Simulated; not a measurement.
Fe2Ge: the effect of functional

Fe2Ge:

```
CELL_PARAMETERS angstrom
4.16363 0.00000 0.00000
-2.08182 3.60581 0.00000
0.00000 0.00000 2.62647
ATOMIC_POSITIONS crystal
Ge 0.00000 0.00000 0.00000
Fe 0.33333 0.66667 0.50000
Fe 0.66667 0.33333 0.50000
```

The cell comes from a database or a generator and needn't be the stable form of this composition.

Alike in all runs:

```yaml
Program: an electronic-structure code
Task: band structure
Potentials_or_basis: all-electron LAPW, scalar-relativistic
Cutoff: 307 eV (chosen from the basis error)
Basis_error_allowed: 0.002 eV/atom
k_mesh: 7 × 7 × 10
Occupations: fermi-dirac, width 0.05 eV
Spin: collinear spin, ferromagnetic start
Starting_moments: "[0.0, 3.0, 3.0] μB"
```

| functional | pressure (GPa) | moment (μB) |
| --- | --- | --- |
| PBEsol | ? | ? |
| LDA | -13.9 | 4.80 |
| r2SCAN | 0.2 | 5.53 |

Problem. What does the run with functional PBEsol give?

Solution. Pressure -7.0 GPa; moment 5.05 μB.

Wall-clock times with 3 atoms in the input: PBEsol band structure, 21 s; r2SCAN band structure, 26 s; LDA band structure, 27 s. They ran on 4 threads of Intel Xeon Platinum 8375C (Ice Lake). This isn't a like-for-like benchmark. The hosts were shared with other jobs. The program was a development build.
